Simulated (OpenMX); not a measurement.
Runs of OpenMX 3.8.5 on SnIr. Symmetry: P6_3/mmc, No. 194, hexagonal system. The conventional cell has a = 3.980 Å, b = 3.980 Å, c = 5.556 Å, α = 90.00°, β = 90.00°, γ = 120.00°. Ir (site symmetry -3m) has 6 Sn at 2.69 Å and 2 Ir at 2.78 Å as nearest neighbours. Sn (site symmetry -6m2) has 6 Ir at 2.69 Å as nearest neighbours. 

```tsv
level	k mesh	gap on the mesh (eV)	pressure (GPa)	largest force (eV/Å)
PBE+D4	7 × 7 × 5	none	3.9	0.02
PBE	9 × 9 × 5	none	(b)	0.05
PBE+D3	7 × 7 × 5	none	(a)	0.02
PBE	7 × 7 × 5	none	9.1	0.02
PBE+D3(BJ)	7 × 7 × 5	none	4.3	0.02
```

Alike in all rows: task single point; potentials or basis OpenMX 2013 PBE set, Ir7.0-s3p2d2f1, Sn7.0-s3p2d2, grid cutoff 500 Ry; no spin polarisation; cell as given; smearing fermi-dirac 0.05 eV.

Question: Fill in the values left out.

Answer: (a) 4.2; (b) 9.2.

Caveats: the basis of atomic orbitals isn't converged, which shifts pressures, moduli and gaps; pairwise dispersion overbinds metals, which lowers pressure and volume (some runs).

A k mesh can miss the band edges, and the runs leave out spin-orbit coupling on Ir, Sn.

A gap of «none» marks a metal or a gap under the smearing width.

Wall-clock times with 4 atoms in the input: PBE+D3(BJ) single point, 4.1 min; PBE+D3 single point, 4.1 min; PBE+D4 single point, 4.2 min; PBE single point (2 runs), 4.1 to 4.7 min each. They ran on one thread of AMD EPYC 9R45 (Zen 5). Each time covers all that its run computed. The hosts were shared with other jobs, which can slow a run.
